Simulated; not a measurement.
ZrO2, settings compared

Input:

```yaml
crystal:
  lattice:
    - [0.0, 2.53303106, 2.53303106]
    - [2.53303106, 0.0, 2.53303106]
    - [2.53303106, 2.53303106, 0.0]
  atoms:
    - { symbol: Zr, position: [0.0, 0.0, 0.0] }
    - { symbol: O, position: [0.25, 0.25, 0.25] }
    - { symbol: O, position: [0.75, 0.75, 0.75] }
  symmetry: { tolerance: 0.0003 }
kpoints:
  mp_grid: { grid: [6, 6, 6], shift: [0, 0, 0] }
magnetization:
  spin_polarized: false
scf:
  occupations: { method: fermi_dirac }
hamiltonian:
  pseudopotentials: { kind: paw }
  xc: pbesol
basis:
  ecutwfc: 420
output:
  forces: true
  stress: true
  eigenvalues: true
  write_density: true
  write_potential: true
  elf: true
  volumetric_format: npy
```

The command:

```bash
dft run input.yaml --threads 1 --pin off --max-ram 2560MiB --backend cpu --events-out ev --progress --plain --runs-dir out
```

Origin of the cell: a database entry, scaled a little.

The smearing width isn't typed, so it takes its default of 0.1 eV.

Output of this run (shortened):

```
Pseudopotentials: kind: paw
Pseudopotential: Zr, paw, valence charge 12, recommended cutoff 420 eV (normal), Zr.paw
Pseudopotential: O, paw, valence charge 6, recommended cutoff 420 eV (normal), O.paw
Functional definition: PBEsol
  exchange = pbesol_x
  correlation = pbesol_c
Crystal: 3 atoms, lattice volume = 32.505 Å³
Basis set: ecut = 420 eV, 609 PW (Γ), exchange–correlation on 48×48×48 points (8 copies of the dense FFT grid, shifted against one another)
Bands: 16, of which v1, the nominal top of the filled ones, is band 12 counted from 1 (11 counted from 0)
Symmetry: 48 space group operations
Space group: Fm-3m (ITA 225), of the structure as read, at distance tolerance 9.6e-4 Å
k-points: 16 of 216
[… 4 lines left out …]
Initial density: superposition of atomic densities (neutral atoms: chi_scale 0, normalization atom), corrected by the library's trained network
Functional: x = pbesol(κ = 0.804, μ = 0.123457), c = pbesol(β = 0.046)
SCF iter   1: F=—  HF=-5255.646404 eV  Δρ=1.65e-2  dr2=7.08e-2
SCF iter   2: F=—  HF=-5255.637732 eV  Δρ=1.12e-2  dr2=3.54e-2
SCF iter   3: F=—  HF=-5255.628488 eV  Δρ=1.40e-3  dr2=4.16e-4
SCF iter   4: F=—  HF=-5255.628422 eV  Δρ=3.72e-4  dr2=1.33e-5
SCF iter   5: F=—  HF=-5255.628371 eV  Δρ=2.83e-5  dr2=1.58e-7
SCF iter   6: F=-5255.628371 eV  HF=-5255.628371 eV  Δρ=6.62e-6  dr2=3.75e-9
SCF 1 converged in 6 iterations: F = -5255.628371 eV  dr2 = 3.75e-9
SCF converged after 6 iterations
Free energy (F): -5255.628371 eV
Harris-Foulkes:  -5255.628371 eV  (|F-HF|=3.77e-9)
Internal energy: -5255.628371 eV  (E = F + TS)
E sigma→0 (E₀):  -5255.628371 eV
Fermi energy:    13.946555 eV
--- Per-component energies (eV) ---
  E_band       = -57.943704
  E_kinetic    = 687.111687
  E_local      = -1127.283021  (includes V_loc(G=0)·N_el)
  E_nonlocal   = 173.430826
  E_hartree    = 370.476486
  E_xc         = -308.947439
  E_vxc        = -381.013540  (∫ρ·V_xc dr)
  E_paw        = -3203.472235  (= ΣΔE_a)
  E_vpaw       = -151.147861  (= ΣTr[D̂ρ^β])
  E_aug_tail   = 0.005035  (compensation charges beyond the density's cutoff)
  E_ewald      = -1847.186007
  E_core_change = 0.236296  (= ΣΔE_core)
  E_smearing   = -0.000000  (= −TS)
  Σ components = -5255.628371   (vs F -5255.628371, Δ=0.00e0)
--- Forces (eV/Å), atoms counted from 1 ---
  atom   1  Zr    -0.000000     0.000000    -0.000000
  atom   2  O      0.000000     0.000000     0.000000
  atom   3  O      0.000000     0.000000     0.000000
  max |Σ_I F_I| component: 8.10e-18 eV/Å
--- Stress (GPa, compression-positive) ---
       -0.295972       0.000000      -0.000000
        0.000000      -0.295972       0.000000
        0.000000       0.000000      -0.295972
  P = ⅓ Tr σ = -0.2960 GPa (-2.960 kbar)
```

The same input was run again with these changes:

1. `basis.xc_grid` default → 2; `scf.algorithm` default → density_mixing
2. `kpoints.mp_grid.grid` [6, 6, 6] → [2, 2, 2]
3. `scf.convergence.dr2_threshold` default → 1.0e-09; `scf.lower_state_search` default → "off"
4. `hamiltonian.pseudopotentials` { kind: paw } → { kind: paw, source: jth }; `kpoints.mp_grid.shift` [0, 0, 0] → [0.5, 0.5, 0.5]

```json
{"run": "base", "end": "converged", "SCF iterations": "6", "P (GPa)": "-0.30", "max force component (eV/Å)": "0.000", "gap on mesh (eV)": "3.33", "moment (μB)": "–", "ΔE(σ→0) (meV/atom)": "0"}
{"run": "1", "end": "converged", "SCF iterations": "6", "P (GPa)": "-0.30", "max force component (eV/Å)": "0.000", "gap on mesh (eV)": "3.33", "moment (μB)": "–", "ΔE(σ→0) (meV/atom)": "0.00"}
{"run": "2", "end": "converged", "SCF iterations": "6", "P (GPa)": "4.08", "max force component (eV/Å)": "0.000", "gap on mesh (eV)": "3.04", "moment (μB)": "–", "ΔE(σ→0) (meV/atom)": "194.62"}
{"run": "3", "end": "converged", "SCF iterations": "7", "P (GPa)": "-0.30", "max force component (eV/Å)": "0.000", "gap on mesh (eV)": "3.33", "moment (μB)": "–", "ΔE(σ→0) (meV/atom)": "0.00"}
{"run": "4", "end": "input refused", "SCF iterations": "0", "P (GPa)": "–", "max force component (eV/Å)": "–", "gap on mesh (eV)": "–", "moment (μB)": "–", "ΔE(σ→0) (meV/atom)": "–"}
```

Energies are compared only where functional, datasets, charge and starting cell are the same.

Not properties of the system: run 2 (too coarse or loose: `kpoints.mp_grid.grid` = [2, 2, 2]).

The base run took 0.85 s on 1 thread of Intel(R) Xeon(R) Platinum 8488C (Sapphire Rapids), on a shared host, peak memory 0.34 GiB, from the program's own first density.
